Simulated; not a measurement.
Density of states of YSi$_{2}$Os$_{2}$ (I4/mmm, a = 4.127 Å, b = 4.127 Å, c = 9.638 Å, α = 90.00°, β = 90.00°, γ = 90.00°), in states per eV and primitive cell, averaged over bins of 0.5 eV. Computed with DFT PBEsol, scalar-relativistic, plane waves, PAW.

Cutoff 420 eV; k points 12×12×12 on the computed 5-atom cell (Γ-centred); Gaussian smearing, width 0.10 eV; no spin polarisation.

The cell is relaxed at this level. The states (both spins) are summed by tetrahedra on a 18×18×18 mesh at the self-consistent density. Energies are bin centres; the table starts no lower than −8 eV and ends at 6 eV, or lower where the solved bands end.

It is a metal at this level.

```
E − E_F (eV) total Os 5d Y 4d Si 3p Si 3s
       -7.80   1.49   0.38  0.11   0.19   0.67
       -7.30   0.60   0.16  0.03   0.07   0.30
       -6.80   0.00   0.00  0.00   0.00   0.00
       -6.30   0.68   0.22  0.04   0.27   0.02
       -5.80   2.38   0.83  0.13   0.97   0.09
       -5.30   2.15   0.75  0.10   0.89   0.07
       -4.80   2.34   1.09  0.11   0.86   0.06
       -4.30   3.64   2.04  0.22   1.18   0.02
       -3.80   3.68   2.09  0.29   1.05   0.02
       -3.30   6.85   4.13  0.48   1.72   0.10
       -2.80   3.20   1.97  0.20   0.73   0.10
       -2.30   4.34   2.91  0.29   0.82   0.07
       -1.80   4.29   2.88  0.38   0.75   0.05
       -1.30   4.74   3.54  0.41   0.51   0.05
       -0.80   3.89   2.81  0.36   0.42   0.07
       -0.30   3.53   2.30  0.66   0.28   0.05
        0.20   2.24   1.21  0.47   0.25   0.04
        0.70   1.38   0.57  0.34   0.20   0.04
        1.20   1.64   0.61  0.54   0.24   0.03
        1.70   1.70   0.57  0.68   0.24   0.02
        2.20   1.95   0.77  0.68   0.28   0.01
        2.70   4.45   2.19  1.35   0.53   0.10
        3.20   2.33   0.45  1.32   0.21   0.13
        3.70   3.82   0.45  2.11   0.26   0.38
        4.20   3.00   0.31  1.61   0.34   0.26
        4.70   2.92   0.33  1.44   0.50   0.29
        5.20   3.27   0.41  0.96   0.71   0.41
        5.70   4.06   0.44  1.30   0.83   0.32
```

The columns after the total are the main Löwdin projections on the occupied valence shells of the potentials; 4 others are left out. The rest of the total lies in those, in shells that are empty in the free atom, which aren't projected, and between the atoms.

Spin-orbit coupling is left out, which matters for the bands of heavy elements.

Cost: 1 run of about 2.2 core-minutes, on Arm Neoverse V2 (shared hosts).